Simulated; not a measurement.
**How many states can DFT+U reach in MnCN2 (R-3m)?**

Level of theory: PBEsol+U, U_eff = 4.0 eV (Dudarev form) on Mn d, fully localised double counting, scalar-relativistic datasets, 420 eV, PAW set soft_2 (made for PBE), 7×7×7 mesh, Gaussian smearing of 0.05 eV; plane-wave PAW code unnamed.

```
CELL_PARAMETERS angstrom
1.67915 0.96946 4.78227
-1.67915 0.96946 4.78227
0.00000 -1.93892 4.78227
ATOMIC_POSITIONS crystal
Mn 0.00000 0.00000 0.00000
C 0.50000 0.50000 0.50000
N 0.58547 0.58547 0.58547
N 0.41453 0.41453 0.41453
```

The structure is that of a measured cell (COD), unrelaxed.

Cell and atoms stay fixed, and the cell was started in 7 ways, without spin–orbit coupling. The starts were built for 5 d electrons on Mn, a formal count that the converged states needn't keep. Starting moments of the plain starts: Mn1 5.00 μB (atoms counted from 1).

Energies count from the lowest free state found; constrained states (a lock kept on the moments, or spin off) can lie above or below free ones. A natural orbital (eigenvector of a shell's occupation matrix) is counted as filled above 0.75 (0.9 in a metal) and as partly filled from 0.35 up to that; ↑ and ↓ are the spin channels.

| state | reached from | ΔE (meV/atom) | gap (eV) | P (GPa) | cell spin moment (μB) | site spin moments (μB) | shell filling | Hubbard energy (eV/cell) | flags |
| --- | --- | --- | --- | --- | --- | --- | --- | --- | --- |
| 1 | typed shells with each spin channel wholly full or empty (5+0 electrons), held for 12 iterations; from atoms, default search; random orbitals: random mixtures, one electron fewer (draw 7); 2 more | 0.0 | 2.04 | 1.3 | 5.00 | Mn 4.28 | Mn 5↑ 0↓, 5.21 e | 0.54 | – |
| 2 | random orbitals: pairs of harmonics, lower spin (3+2 electrons) (draw 8) | 621.4 | 1.76 | -7.1 | 1.00 | Mn 0.90 | Mn 3↑ 2↓, 5.41 e | 0.95 | occupations loosely converged |
| 3 | random orbitals: single harmonics, lower spin (3+2 electrons) (draw 4) | 740.4 | 0.20 | -7.3 | 1.00 | Mn 0.88 | Mn 3↑ 2↓, 5.42 e | 0.97 | – |

The lowest free state (state 1) has 5 d electrons in filled orbitals, 5 of them unpaired, the high-spin filling, a gap of 2.04 eV and a whole-number cell moment of 5 μB, as a collinear insulator must have. Its natural occupations are Mn1 spin up: 0.98 0.98 1.00 1.00 1.00; Mn1 spin down: 0.01 0.02 0.02 0.10 0.10. Since all bands are wholly filled or empty, the fractional occupations (0.10) come from mixing of the shell with the neighbours' orbitals (covalency), not from partly filled bands.

State 2 lies 621.4 meV/atom higher, or 2.49 eV per cell. It has 5 filled d spin orbitals, 1 more of one spin than of the other, a gap of 1.76 eV and a whole-number cell moment of 1 μB, as a collinear insulator must have; natural occupations Mn1 spin up: 0.12 0.13 0.99 0.99 0.99; Mn1 spin down: 0.03 0.09 0.10 0.98 0.99. On Mn1, N↑ − N↓ is 1.03 in size in state 2 against 4.71 in state 1: with fewer parallel spins, state 2 lacks part of the exchange energy behind Hund's first rule. With J = 0 the Hubbard energy is (U/2) Σ λ(1 − λ), a penalty on fractional natural occupations. The sums Σ λ(1 − λ) over the cell's shells are 0.27 for state 1 and 0.47 for state 2, which at U/2 = 2.00 eV give 0.54 and 0.95 eV per cell. Of the difference of 2.49 eV per cell, the Hubbard term gives 0.40 eV and all other terms 2.08 eV, so the Hubbard term itself makes little of it, though U shapes both states. The other terms are taken on each state's own density, so they aren't the result of a run without U.

With one Mn ion in the cell, Mn moments can't oppose each other.

In the lowest free state the fixed cell carries a pressure of 1.3 GPa and forces up to 0.57 eV/Å; relaxing would change energies and could change the order of close states.

A still lower state can't be excluded. U is one value of a scan, not fitted to this compound, so the states needn't resemble the real material's. Gaps are Kohn–Sham gaps over the k-mesh alone and may be smaller between its points. Site moments are integrated in small spheres and here fall short of the shell's N↑ − N↓.

Timing: 11 timed runs behind this (inputs of 4 atoms) took 5.2 s to 2.4 min of wall time each (median 9.6 s), on 2 threads of Intel Xeon Platinum 8488C (Sapphire Rapids). Launch command: `dft run input.yaml --threads 2 --pin off --max-ram 3072MiB --backend cpu --events-out ev --progress --plain --runs-dir out`. The hosts were shared, so the times are rough. The program was a development build.
